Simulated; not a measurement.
## NaCl: from pressures at one cell to lattice constants

```cif
data_structure
_symmetry_space_group_name_H-M 'P 1'
_symmetry_Int_Tables_number 1
_cell_length_a 4.0047
_cell_length_b 4.0047
_cell_length_c 4.0047
_cell_angle_alpha 60.000
_cell_angle_beta 60.000
_cell_angle_gamma 60.000
_cell_volume 45.41
loop_
_atom_site_label
_atom_site_type_symbol
_atom_site_fract_x
_atom_site_fract_y
_atom_site_fract_z
_atom_site_occupancy
Na1 Na 0.00000 0.00000 0.00000 1
Cl1 Cl 0.50000 0.50000 0.50000 1
```

The runs use the primitive cell with vectors (0.000, 2.832, 2.832), (2.832, 0.000, 2.832), (2.832, 2.832, 0.000) Å, to which the k mesh refers.

The conventional cell has a = 5.663 Å, b = 5.663 Å, c = 5.663 Å, α = 90.00°, β = 90.00°, γ = 90.00°. Na (atom 1) is surrounded by 6 Cl at 2.83 Å. Cl (atom 2) is surrounded by 6 Na at 2.83 Å.

Structure: COD 4320809, as refined from experiment and not relaxed. It was measured hot, at 423 K.

All-electron LAPW, scalar-relativistic.

Settings: a Γ-centred 7×7×7 k mesh, Fermi–Dirac smearing of 0.03 eV, basis error target 0.25 meV/atom, no spin polarisation.

With PBE, a Birch–Murnaghan fit over five volumes gives V0 = 23.11 Å³/atom, B0 = 23.6 GPa and B0′ = 4.61. At the listed cell (22.71 Å³/atom) the functionals give these pressures:

```csv
functional,P (GPa)
PBE,0.43
LDA,-2.67
PBEsol,-0.78
r²SCAN,-0.78
```

(1) Taking the stiffness at this cell, B = B0 + B0′P = 25.6 GPa, to hold for all functionals, estimate each one's zero-pressure volume for this shape.

(2) A second r²SCAN run at V/V(cell) = 1.04 gives -1.62 GPa. Use both r²SCAN points to improve its estimate.

Answers

(1) Murnaghan's form from the cell, V0 = V (1 − B0′P/B)^(−1/B0′), gives PBEsol 22.07, r²SCAN 22.07 Å³/atom, against 23.11 for PBE; in length, PBEsol -1.5 %, r²SCAN -1.5 % from PBE. Each functional's own stiffness differs, by 20 to 30 % at times, and the shifts of volume are uncertain by as much. LDA lies too far from zero pressure for this estimate.

(2) The mean modulus over that step is −ΔP/Δln V = 22 GPa. A Murnaghan curve with the same B0′ through both points has B0 = 27 GPa and V0 = 22.02 Å³/atom, which replaces the first estimate of 22.07.

Run times: 9 timed runs behind this (inputs of 2 atoms) took 3.5 to 8.8 s of wall time each (median 5.2 s), on one thread of Intel Xeon Platinum 8259CL (Skylake/Cascade Lake), where recorded. Launch command: `dft run input.yaml --threads 1 --pin off --max-ram 2048MiB --backend cpu --events-out ev --progress --plain --runs-dir out`. Some hosts were shared with other jobs. The program was a development build.
